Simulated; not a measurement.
# TiRh: a listed cell, distorted in several ways

A set of self-consistent runs on TiRh under swapped elements, distortions that keep the symmetry, to map its energy surface near the listed cell.

Computed with an electronic-structure code (DFT PBE, scalar-relativistic, plane waves, PAW, unless a step's input says otherwise).

**1. The starting structure**

It takes space group Pm-3m (No. 221, cubic). The conventional cell has a = 3.115 Å, b = 3.115 Å, c = 3.115 Å, α = 90.00°, β = 90.00°, γ = 90.00°. Ti (site symmetry m-3m) has 8 Rh at 2.70 Å as nearest neighbours. Rh (site symmetry m-3m) is surrounded by 8 Ti at 2.70 Å.

Coordinates:

```cif
data_structure
_symmetry_space_group_name_H-M 'P 1'
_symmetry_Int_Tables_number 1
_cell_length_a 3.1152
_cell_length_b 3.1152
_cell_length_c 3.1152
_cell_angle_alpha 90.000
_cell_angle_beta 90.000
_cell_angle_gamma 90.000
_cell_volume 30.23
loop_
_atom_site_label
_atom_site_type_symbol
_atom_site_fract_x
_atom_site_fract_y
_atom_site_fract_z
_atom_site_occupancy
Ti1 Ti 0.50000 0.50000 0.50000 1
Rh1 Rh 0.00000 0.00000 0.00000 1
```

The structure comes from the Materials Project (structure only).

**2. One element swapped, cell strained: Rh → Co, first probe**

What differs from the listed cell: Co takes all sites of Rh, and lengths are scaled by 0.968 as a first guess of the size; strain xx, yy, zz, yz, xz, xy = +4.7, +4.7, +4.7, +0.0, +0.0, +0.0 %.

Contents of input.yaml:

```yaml
crystal:
  lattice:
    - [3.158388396, 0.0, 0.0]
    - [0.0, 3.158388396, 0.0]
    - [0.0, 0.0, 3.158388396]
  atoms:
    - { symbol: Ti, position: [0.5, 0.5, 0.5] }
    - { symbol: Co, position: [0.0, 0.0, 0.0], spin: 3.0 }
basis:
  ecutwfc: 420
kpoints:
  mp_grid: { grid: [6, 6, 6] }
hamiltonian:
  xc: pbe
scf:
  occupations: { method: gaussian, width: 0.1 }
  lower_state_search: "off"
output:
  forces: true
  stress: true
  eigenvalues: true
  populations: true
magnetization:
  spin_polarized: true
```

**3. One element swapped, cell strained: Rh → Co**

Contents of input.yaml:

```yaml
crystal:
  lattice:
    - [3.158388396, 0.0, 0.0]
    - [0.0, 3.158388396, 0.0]
    - [0.0, 0.0, 3.158388396]
  atoms:
    - { symbol: Ti, position: [0.5, 0.5, 0.5], spin: -0.2 }
    - { symbol: Co, position: [0.0, 0.0, 0.0], spin: 1.43 }
basis:
  ecutwfc: 420
kpoints:
  mp_grid: { grid: [14, 14, 14] }
hamiltonian:
  xc: pbe
scf:
  occupations: { method: gaussian, width: 0.1 }
output:
  forces: true
  stress: true
  eigenvalues: true
  populations: true
magnetization:
  spin_polarized: true
```

**4. A distortion that keeps the symmetry**

Contents of input.yaml:

```yaml
crystal:
  lattice:
    - [3.1267593994, 0.0, 0.0]
    - [0.0, 3.1267593994, 0.0]
    - [0.0, 0.0, 3.1267593994]
  atoms:
    - { symbol: Ti, position: [0.5, 0.5, 0.5] }
    - { symbol: Rh, position: [0.0, 0.0, 0.0] }
basis:
  ecutwfc: 420
kpoints:
  mp_grid: { grid: [14, 14, 14] }
hamiltonian:
  xc: pbe
scf:
  occupations: { method: gaussian, width: 0.1 }
output:
  forces: true
  stress: true
  eigenvalues: true
```

**5. A change within the space group**

Changes to input.yaml since step 4:

```diff
@@ -2,5 +2,5 @@
   lattice:
-    - [3.1267593994, 0.0, 0.0]
-    - [0.0, 3.1267593994, 0.0]
-    - [0.0, 0.0, 3.1267593994]
+    - [3.2620837743, 0.0, 0.0]
+    - [0.0, 3.2620837743, 0.0]
+    - [0.0, 0.0, 3.2620837743]
   atoms:
```

Before running it: what results should come out? Wanted: for each run, case; energy; pressure; largest force.

As calculated:

```
step                                         case  energy (meV/atom)  pressure (GPa)  largest force (eV/Å)  gap on the mesh (eV)
   3  one element swapped, cell strained: Rh → Co                n/a           -19.4                  0.00                  0.00
   4         a distortion that keeps the symmetry               +0.0            -3.0                  0.00                  0.00
   5              a change within the space group             +159.7           -19.5                  0.00                  0.00
```

Energies are counted from step 4, with the smearing taken to zero. Other atoms or functionals have another zero of energy (n/a). A gap of 0.00 means none on the mesh at this level.

**Reading.** The distorted cells of the listed formula and level show no gap on the mesh.

Run times: 4 timed runs behind this (PBE single point; inputs of 2 atoms) took 2.3 to 9.8 s of wall time each, on one thread (processor not recorded). The program was a development build.
